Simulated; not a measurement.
## YbS: the effect of fixed moment

The system is YbS.

```
Yb S
1.0
     0.00000    2.83850    2.83850
     2.83850    0.00000    2.83850
     2.83850    2.83850    0.00000
Yb S
1 1
Cartesian
  2.8385 2.8385 2.8385
  0.0000 0.0000 0.0000
```

Alike in all runs:

* Program: an electronic-structure code
* Task: single point
* Functional: PBE
* Potentials or basis: built-in PAW
* Cutoff: 420 eV (not typed: the program's choice for these potentials)
* k mesh: 7 × 7 × 7
* Occupations: fermi-dirac, width 0.05 eV

```tsv
fixed moment	spin	starting moments	energy over the lowest run (meV/atom)	pressure (GPa)
0	collinear spin, program default start	-	0.0	-2.7
0.2	collinear spin, ferromagnetic start	[0.2, 0.0] μB	17.2	-3.0
0.5	collinear spin, ferromagnetic start	[0.5, 0.0] μB	98.3	-3.3
0.8	collinear spin, ferromagnetic start	[0.8, 0.0] μB	238.2	-4.1
1	collinear spin, ferromagnetic start	[1.0, 0.0] μB	?	?
1.2	collinear spin, ferromagnetic start	[1.2, 0.0] μB	520.5	-4.8
1.5	collinear spin, ferromagnetic start	[1.5, 0.0] μB	788.8	-5.6
2	collinear spin, ferromagnetic start	[2.0, 0.0] μB	1311.9	-5.9
```

**Question.** What does the run with fixed moment 1 give?

**Answer.** Energy over the lowest run 365.5 meV/atom; pressure -4.5 GPa.

Worked out: A parabola through the other rows of the energy over the lowest run, of slope 665 meV/atom per unit of fixed moment there, gives 369.4 meV/atom, against the run's 365.5. A parabola through the other rows of the pressure, of slope -1.73 GPa per unit of fixed moment there, gives -4.5 GPa, against the run's -4.5.

Caveats: the total moment is fixed, so each spin has its own Fermi level; the thresholds are loose for stress.

Cost: 8 timed runs behind this (PBE single point; inputs of 2 atoms) took 1.2 to 2.8 s of wall time each (median 1.4 s), on 2 threads of Intel Xeon Platinum 8488C (Sapphire Rapids). Launch command: `dft run input.yaml --threads 2 --pin off --max-ram 5632MiB --backend cpu --events-out ev --progress --plain --runs-dir out`. The hosts were shared with other jobs. The program was a development build.
